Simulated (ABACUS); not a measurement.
TlCl under changes of volume

One of the cells (28.179 Å³/atom); the others are scaled copies at fixed shape and fractional positions:

```
CELL_PARAMETERS angstrom
3.83400 0.00000 0.00000
0.00000 3.83400 0.00000
0.00000 0.00000 3.83400
ATOMIC_POSITIONS crystal
Tl 0.00000 0.00000 0.00000
Cl 0.50000 0.50000 0.50000
```

| Quantity | Value |
| --- | --- |
| Program | ABACUS 3.10.1 |
| Functional | PBE |
| Potentials or basis | PseudoDojo NC SR 0.4.1 PBE standard |
| Cutoff | 1361 eV |
| Density cutoff | 5442 eV |
| Basis | DZP LCAO (the cutoffs set its grid) |
| k mesh | 7 × 7 × 7 |
| Occupations | fermi-dirac, width 0.05 eV |
| Spin | no spin polarisation |

```csv
volume (Å³/atom),energy over the lowest point (meV/atom),pressure (GPa),gap on the mesh (eV)
26.488,41.84,4.2,2.49
27.052,28.71,3.3,2.51
27.615,?,?,?
28.179,10.65,1.9,2.57
28.743,5.13,1.3,2.59
29.306,1.64,0.7,2.61
29.870,0.00,0.2,2.63
```

**Question.** What does the run at 27.615 Å³/atom give?

**Answer.** Energy over the lowest point 18.40 meV/atom; pressure 2.6 GPa; gap on the mesh 2.54 eV.

Worked out: A Birch-Murnaghan fit of order 3 (a polynomial in V^(-2/3)) to the other rows has its minimum at 30.15 Å³/atom, just outside them, with B0 = V·E''(V) = 24 GPa and B' = 4.7. It gives 18.43 meV/atom at 27.615 Å³/atom, against the run's 18.40, and -dE/dV = 2.6 GPa, against 2.6. A straight line through the other rows of the gap, of slope 1.2 eV per unit of ln V (its deformation potential), gives 2.54 eV, against the run's 2.54.

Energies are extrapolated to zero smearing.

Caveats: the atomic orbitals were generated for these runs and aren't a published set; spin-orbit coupling is left out, which as a rule narrows the gap of such compounds by several tenths of an eV; an odd mesh through Γ misses points on the zone boundary, where band edges often lie; the basis of atomic orbitals isn't converged, which shifts pressures, moduli and gaps.

Timing: 7 timed runs behind this (PBE equation of state; inputs of 2 atoms) took 2.4 to 2.6 s of wall time each (median 2.4 s), on 4 MPI ranks of Intel Xeon at 2.6 GHz (Ice Lake). Launch command: `OMP_NUM_THREADS=1 mpirun -np 4 abacus > log`. The hosts were shared, so the times are rough.
